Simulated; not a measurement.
**NbRh3: eigenvalues along the path**

```
Nb Rh
1.0
     3.93414    0.00000    0.00000
     0.00000    3.93414    0.00000
     0.00000    0.00000    3.85700
Nb Rh
1 3
Cartesian
  0.0000 0.0000 0.0000
  0.0000 1.9671 1.9285
  1.9671 0.0000 1.9285
  1.9671 1.9671 0.0000
```

Atom numbers follow the list: Nb1, Rh2, Rh3, Rh4.

The cell comes from COD entry 1539040, which wasn't checked; take it as a given geometry. The listed cell was then made from it by scaling, straining or moving an atom.

All numbers below come from an electronic-structure code, DFT, LDA, all-electron LAPW, scalar-relativistic.

Settings: a Γ-centred 9×9×9 k mesh, Fermi–Dirac smearing of 0.05 eV, basis error target 0.5 meV/atom, no spin polarisation.

Path points, in fractions of the reciprocal vectors: Γ (0.000, 0.000, 0.000), X (0.000, 0.500, 0.000), M (0.500, 0.500, 0.000), Z (0.000, 0.000, 0.500), R (0.000, 0.500, 0.500), A (0.500, 0.500, 0.500). Levels in eV from the Fermi level; bands 40 to 64, counted from the lowest band of the run. The gap is zero.

```
# k(1/Å) point b40 b41 b42 b43 b44 b45 b46 b47 b48 b49 b50 b51 b52 b53 b54 b55 b56 b57 b58 b59 b60 b61 b62 b63 b64
0.000 Γ -7.41 -5.82 -5.79 -5.47 -5.28 -5.26 -5.26 -2.51 -2.51 -2.31 -0.63 -0.40 0.44 0.81 0.97 0.97 2.57 2.61 3.27 3.27 3.56 3.67 3.71 3.71 11.56
0.160 - -7.28 -5.73 -5.70 -5.39 -5.21 -5.20 -5.17 -2.60 -2.45 -2.26 -0.70 -0.40 0.34 0.43 0.59 0.97 2.21 2.50 2.62 2.85 3.06 3.70 4.48 4.77 11.15
0.319 - -6.90 -5.49 -5.44 -5.17 -5.05 -4.94 -4.90 -2.83 -2.26 -2.10 -0.94 -0.40 -0.39 -0.25 0.05 0.97 1.22 1.95 2.11 2.26 2.59 3.67 5.73 6.03 10.56
0.479 - -6.31 -5.20 -5.04 -4.85 -4.80 -4.52 -4.47 -3.18 -2.03 -1.93 -1.30 -1.27 -1.15 -0.54 -0.21 0.02 0.97 1.29 1.38 1.98 2.02 3.64 7.05 7.36 10.13
0.639 - -5.64 -4.99 -4.63 -4.54 -4.48 -3.95 -3.88 -3.57 -2.42 -2.33 -1.66 -1.45 -1.40 -1.01 -0.99 -0.18 0.74 0.75 0.97 1.52 1.78 3.62 8.37 8.69 9.88
0.799 X -5.13 -5.09 -4.44 -4.40 -4.22 -3.86 -3.36 -3.28 -3.10 -3.00 -1.83 -1.43 -1.32 -1.28 -1.21 -0.15 0.47 0.49 0.97 1.32 1.70 3.61 9.39 9.73 9.80
0.958 - -5.04 -4.98 -4.36 -4.33 -4.17 -3.80 -3.39 -3.26 -3.17 -3.00 -1.96 -1.82 -1.32 -1.20 -0.93 -0.41 0.31 0.86 1.00 1.38 1.69 3.32 8.50 8.55 10.12
1.118 - -4.78 -4.70 -4.14 -4.13 -4.03 -3.65 -3.46 -3.33 -3.22 -2.98 -2.26 -2.23 -1.33 -1.18 -0.79 -0.72 -0.07 1.02 1.37 1.49 1.85 2.63 7.16 7.22 10.95
1.278 - -4.39 -4.32 -3.90 -3.88 -3.82 -3.46 -3.43 -3.42 -3.15 -2.98 -2.58 -2.49 -1.30 -1.29 -1.20 -0.85 -0.51 1.01 1.25 1.85 2.11 2.23 5.94 6.20 11.46
1.437 - -4.06 -4.04 -3.79 -3.72 -3.60 -3.31 -3.28 -3.23 -3.07 -3.00 -2.80 -2.45 -1.61 -1.52 -1.28 -1.24 -0.86 0.98 1.13 1.22 2.60 2.62 5.10 5.54 11.95
1.597 M -3.97 -3.97 -3.74 -3.60 -3.48 -3.26 -3.13 -3.13 -3.03 -3.03 -2.87 -2.17 -1.79 -1.69 -1.69 -1.19 -1.00 0.97 0.97 1.07 2.79 2.79 4.79 5.30 12.32
1.823 - -4.44 -4.07 -3.76 -3.69 -3.63 -3.47 -3.40 -3.30 -3.27 -2.87 -2.67 -2.27 -1.62 -1.43 -1.38 -0.91 -0.68 1.16 1.19 1.29 2.11 2.95 5.01 5.95 11.90
2.049 - -5.43 -4.64 -4.40 -4.29 -4.19 -4.09 -3.78 -3.19 -2.72 -2.23 -1.88 -1.80 -1.77 -1.38 -0.81 -0.10 -0.06 1.36 1.48 1.61 2.00 3.33 5.05 7.52 9.67
2.275 - -6.43 -5.19 -5.12 -4.93 -4.73 -4.71 -4.53 -2.92 -2.18 -2.03 -1.39 -1.04 -0.81 -0.69 -0.18 0.29 0.49 1.69 1.83 2.15 2.80 3.65 4.93 7.42 9.34
2.501 - -7.15 -5.64 -5.62 -5.32 -5.12 -5.12 -5.10 -2.63 -2.43 -2.21 -0.75 -0.43 0.03 0.31 0.36 0.84 1.78 2.24 2.35 2.72 3.45 3.60 4.46 5.36 10.88
2.726 Γ -7.41 -5.82 -5.79 -5.47 -5.28 -5.26 -5.26 -2.51 -2.51 -2.31 -0.63 -0.40 0.44 0.81 0.97 0.97 2.57 2.61 3.27 3.27 3.56 3.67 3.71 3.71 11.56
2.889 - -7.27 -5.73 -5.69 -5.39 -5.23 -5.17 -5.17 -2.45 -2.45 -2.40 -0.60 -0.49 0.34 0.56 0.56 0.81 2.33 2.47 2.67 2.67 3.36 3.55 4.58 4.58 11.26
3.052 - -6.88 -5.48 -5.40 -5.15 -5.06 -4.91 -4.91 -2.66 -2.28 -2.28 -0.75 -0.54 -0.32 -0.32 0.06 0.81 1.44 1.97 1.97 2.21 2.78 3.52 5.84 5.84 10.53
3.215 - -6.27 -5.17 -4.97 -4.81 -4.79 -4.49 -4.49 -3.03 -2.05 -2.05 -1.24 -1.24 -1.12 -0.54 -0.31 0.24 0.81 1.26 1.26 1.92 2.18 3.49 7.19 7.19 10.00
3.378 - -5.57 -4.93 -4.53 -4.48 -4.45 -3.92 -3.92 -3.46 -2.38 -2.38 -1.52 -1.52 -1.48 -0.95 -0.80 -0.32 0.65 0.65 0.81 1.68 1.69 3.46 8.53 8.53 9.69
3.541 Z -5.07 -5.00 -4.34 -4.32 -4.19 -3.76 -3.33 -3.33 -3.04 -3.04 -1.66 -1.39 -1.39 -1.24 -1.18 -0.29 0.38 0.38 0.81 1.48 1.60 3.45 9.56 9.56 9.59
3.701 - -4.98 -4.90 -4.27 -4.25 -4.14 -3.71 -3.36 -3.32 -3.11 -3.04 -1.81 -1.80 -1.38 -1.16 -0.89 -0.53 0.21 0.78 0.88 1.51 1.64 3.19 8.63 8.70 9.93
3.860 - -4.73 -4.64 -4.09 -4.06 -4.03 -3.60 -3.39 -3.29 -3.25 -3.05 -2.21 -2.17 -1.35 -1.16 -0.88 -0.67 -0.15 0.95 1.42 1.47 1.93 2.56 7.34 7.40 10.70
4.020 - -4.36 -4.28 -3.89 -3.88 -3.85 -3.46 -3.33 -3.32 -3.24 -3.07 -2.54 -2.46 -1.30 -1.27 -1.23 -0.80 -0.52 0.99 1.32 1.84 2.16 2.35 6.14 6.38 11.07
4.180 - -4.03 -4.03 -3.81 -3.71 -3.66 -3.36 -3.20 -3.18 -3.14 -3.11 -2.80 -2.39 -1.62 -1.49 -1.21 -1.16 -0.81 0.99 1.21 1.27 2.73 2.77 5.31 5.66 11.59
4.339 R -3.98 -3.95 -3.76 -3.58 -3.56 -3.32 -3.16 -3.15 -3.09 -3.07 -2.90 -2.13 -1.78 -1.64 -1.59 -1.10 -0.92 0.99 1.03 1.16 2.97 2.97 4.99 5.38 11.96
4.499 - -4.31 -4.29 -4.26 -4.16 -3.23 -3.23 -2.96 -2.92 -2.71 -2.56 -2.56 -1.98 -1.92 -1.73 -1.66 -1.24 -0.68 1.13 1.17 1.36 2.91 2.92 4.92 5.22 11.41
4.659 - -4.81 -4.81 -4.80 -4.65 -3.16 -3.14 -2.78 -2.63 -2.32 -2.05 -2.05 -1.83 -1.69 -1.60 -1.53 -1.29 -0.27 1.45 1.49 1.83 2.74 2.74 4.68 4.72 10.49
4.819 - -5.22 -5.21 -5.21 -5.02 -3.06 -3.01 -2.70 -2.53 -2.42 -2.23 -2.16 -1.81 -0.90 -0.85 -0.84 -0.40 0.12 1.72 1.77 2.33 2.45 2.45 3.91 4.18 9.75
4.978 - -5.47 -5.47 -5.46 -5.25 -3.00 -2.91 -2.81 -2.48 -2.38 -2.31 -2.26 -1.97 -0.08 -0.02 0.13 0.39 0.56 1.55 1.59 2.31 2.33 2.71 2.95 3.43 9.35
5.138 A -5.56 -5.55 -5.55 -5.33 -2.98 -2.87 -2.87 -2.43 -2.43 -2.29 -2.28 -2.02 0.48 0.48 0.57 0.74 1.14 1.14 1.14 2.35 2.35 2.38 2.82 2.94 9.23
5.364 - -5.44 -5.40 -5.33 -5.16 -3.04 -2.99 -2.72 -2.54 -2.30 -2.29 -2.27 -1.92 -0.55 -0.43 -0.21 0.34 0.44 1.48 1.69 2.26 2.27 2.88 3.39 3.77 9.18
5.590 - -5.16 -5.08 -4.75 -4.67 -3.37 -3.34 -2.67 -2.34 -2.28 -2.18 -2.05 -1.93 -1.85 -1.59 -1.29 -0.74 0.35 1.55 1.78 1.97 2.02 2.72 5.07 5.44 8.82
5.816 - -4.90 -4.80 -4.05 -3.99 -3.86 -3.79 -3.41 -2.98 -2.61 -2.61 -2.21 -1.99 -1.76 -1.60 -1.45 -0.53 0.26 1.34 1.56 1.61 1.77 2.51 6.93 7.24 8.55
6.041 - -4.93 -4.85 -4.21 -4.17 -4.07 -3.64 -3.53 -3.33 -3.15 -2.89 -1.91 -1.90 -1.50 -1.19 -0.80 -0.70 0.37 0.72 1.09 1.59 1.61 2.98 8.77 8.82 8.82
6.267 Z -5.07 -5.00 -4.34 -4.32 -4.19 -3.76 -3.33 -3.33 -3.04 -3.04 -1.66 -1.39 -1.39 -1.24 -1.18 -0.29 0.38 0.38 0.81 1.48 1.60 3.45 9.56 9.56 9.59
6.495 - -5.48 -4.83 -4.49 -4.42 -4.39 -3.89 -3.85 -3.44 -2.51 -2.39 -1.80 -1.53 -1.51 -0.98 -0.77 -0.42 0.38 0.89 0.98 1.64 1.89 3.19 7.79 8.84 9.22
6.724 - -5.87 -4.85 -4.76 -4.57 -4.52 -4.34 -4.07 -3.09 -2.19 -2.01 -1.93 -1.58 -1.27 -1.05 -0.53 -0.01 0.22 1.32 1.57 1.70 2.58 3.23 5.71 8.36 8.72
6.952 - -5.89 -4.86 -4.78 -4.59 -4.52 -4.36 -4.07 -3.15 -2.20 -2.01 -1.90 -1.56 -1.40 -0.98 -0.50 -0.03 0.27 1.31 1.61 1.71 2.62 3.19 5.79 8.31 8.78
7.180 - -5.54 -4.88 -4.57 -4.47 -4.42 -3.92 -3.83 -3.54 -2.48 -2.43 -1.87 -1.62 -1.41 -1.03 -0.79 -0.32 0.48 0.95 1.10 1.62 1.86 3.31 7.94 8.71 9.39
7.408 X -5.13 -5.09 -4.44 -4.40 -4.22 -3.86 -3.36 -3.28 -3.10 -3.00 -1.83 -1.43 -1.32 -1.28 -1.21 -0.15 0.47 0.49 0.97 1.32 1.70 3.61 9.39 9.73 9.80
```

The run behind this (4 atoms in its input) took 3.3 min (wall time) on one thread of Arm Neoverse V1, with a peak memory of 0.95 GiB. Launch command: `dft run input.yaml --threads 1 --pin off --max-ram 4096MiB --backend cpu --events-out ev --progress --plain --runs-dir out`. The host was shared, so the time is rough. The program was a development build.
